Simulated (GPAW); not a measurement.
Crystal: TaRu.

```xyz
2
Lattice="3.0530 0.0000 0.0000 0.0000 3.0530 0.0000 0.0000 0.0000 3.3890" Properties=species:S:1:pos:R:3 pbc="T T T"
Ta    1.5265    1.5265    1.6945
Ru    0.0000    0.0000    0.0000
```

Base run:

- Program: GPAW 26.7.0
- Functional: PBEsol
- Potentials or basis: PAW data sets generated in the run's folder for this functional
- Cutoff: 600 eV
- Basis: pw
- k mesh: 9 × 9 × 8
- Occupations: fermi-dirac, width 0.05 eV
- Spin: no spin polarisation

Its results: pressure -5.0 GPa.

Problem. The run is repeated on the same cell with these changes: k mesh from 9 × 9 × 8 to 7 × 7 × 6. What comes out?

Solution. Pressure -5.7 GPa.

Of two timed runs behind this (inputs of 2 atoms), the shorter took 39 s of wall time and the longer 41 s, on one thread of Arm Neoverse V2. The hosts were shared, so the times are rough.
